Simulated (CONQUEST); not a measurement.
Crystal: SiOs.

```
Os Si
1.0
     2.93779    0.00000    0.00000
     0.00000    2.93779    0.00000
     0.00000    0.00000    2.93779
Os Si
1 1
Direct
  0.00000 0.00000 0.00000
  0.50000 0.50000 0.50000
```

The cell comes from a database or a generator and needn't be the stable form of this composition.

| Property | Result |
| --- | --- |
| Program | CONQUEST 1.3 |
| Task | single point |
| Functional | PBE |
| Potentials or basis | PseudoDojo NC PBE, DZP, grid cutoff 120 Ha |
| k mesh | 9 × 9 × 9 |
| Occupations | fermi-dirac, width 0.05 eV |
| Spin | no spin polarisation |

On this cell: pressure 13.1 GPa; largest force zero by symmetry; band gap on the k mesh none (metal or under the smearing width).

The same run follows on a disturbed copy (atoms moved at random, drawn with an rms of 0.05 Å):

```xyz
2
Lattice="2.9378 0.0000 0.0000 0.0000 2.9378 0.0000 0.0000 0.0000 2.9378" Properties=species:S:1:pos:R:3 pbc="T T T"
Os    0.0707    2.9029    2.9275
Si    1.4647    1.4317    1.4560
```

Task: What does the disturbed cell give?

Result: The energy (extrapolated to zero smearing) moves by +9.1 meV/atom; pressure 13.3 GPa; largest force 0.505 eV/Å; band gap on the k mesh none (metal or under the smearing width).

Forces in eV/Å, atoms in the order of the input:
```
Os  -0.505 -0.016 -0.020
Si   0.501  0.016  0.020
```

Stress tensor (GPa, compression positive):
```
12.95  0.00 -0.02
 0.00 13.45 -0.03
-0.02 -0.03 13.37
```

Caveats: the basis of atomic orbitals isn't converged, which shifts pressures, moduli and gaps.

Timing: two timed runs behind this (PBE single point) took 1.9 min of wall time each, on one thread of Intel Xeon Platinum 8259CL (Skylake/Cascade Lake). Launch command: `Conquest`. The hosts were shared with other jobs.
